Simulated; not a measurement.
# ZrO2: the cost of one run

Program: an electronic-structure code. Level of theory: DFT PBEsol, scalar-relativistic, plane waves, PAW. These are calculated values, not measurements.

The COD entry's cell or inner coordinates are ideal or old and differ from later refinements, so a difference from it is no clean test against experiment.

17 further runs of the same task are left out: 17 set aside as unsound or not needed.

**1. Starting point**

The structure is cubic, space group Fm-3m (No. 225). The conventional cell has a = 5.064 Å, b = 5.064 Å, c = 5.064 Å, α = 90.00°, β = 90.00°, γ = 90.00°. Around Zr (site symmetry m-3m) lie 8 O at 2.19 Å. O (site symmetry -43m) has 4 Zr at 2.19 Å as nearest neighbours.

Coordinates:

```
Zr O
1.0
     0.00000    2.53205    2.53205
     2.53205    0.00000    2.53205
     2.53205    2.53205    0.00000
Zr O
1 2
Direct
  0.00000 0.00000 0.00000
  0.25000 0.25000 0.25000
  0.75000 0.75000 0.75000
```

It is the result of an earlier relaxation at this level (volume 10.82 Å³/atom; gap on the mesh: 3.33 eV).

**2. What is varied**

The energy is mapped over volume and the cell's shape.

- volume per atom: 7 values from 9.957 to 11.688 Å³
- length along [111] over the lengths across it, relative to the cubic cell: 7 values from 0.886 to 1.128

Relaxed at each point: the atoms inside the fixed cell. Energies count from the relaxed crystal. Points are written as (first, second).

**3. The run at (9.957 Å³, 0.886)**

input.yaml

```yaml
crystal:
  lattice:
    - [-0.1941558193, 2.3695213723, 2.3695213723]
    - [2.3695213723, -0.1941558193, 2.3695213723]
    - [2.3695213723, 2.3695213723, -0.1941558193]
  atoms:
    - { symbol: Zr, position: [0.0, 0.0, 0.0] }
    - { symbol: O, position: [0.25, 0.25, 0.25] }
    - { symbol: O, position: [0.75, 0.75, 0.75] }
basis:
  ecutwfc: 520.0
kpoints:
  mp_grid: { grid: [8, 8, 8] }
hamiltonian:
  xc: pbesol
  pseudopotentials: { kind: paw }
scf:
  occupations: { method: gaussian, width: 0.05 }
output:
  forces: true
  stress: true
  eigenvalues: true
relax:
  adjacent_minimum: "off"
  f_tol: 0.01
  max_steps: 30
```

Launch:

```
$ dft run input.yaml --threads 1 --pin off --max-ram 2048MiB --backend cpu --events-out ev --progress --plain --runs-dir out
```

**Question.** How long does this run take on 1 thread of Arm Neoverse N1, shared host, and how much memory does it need?

About 19 s, with a peak of 0.33 GiB.
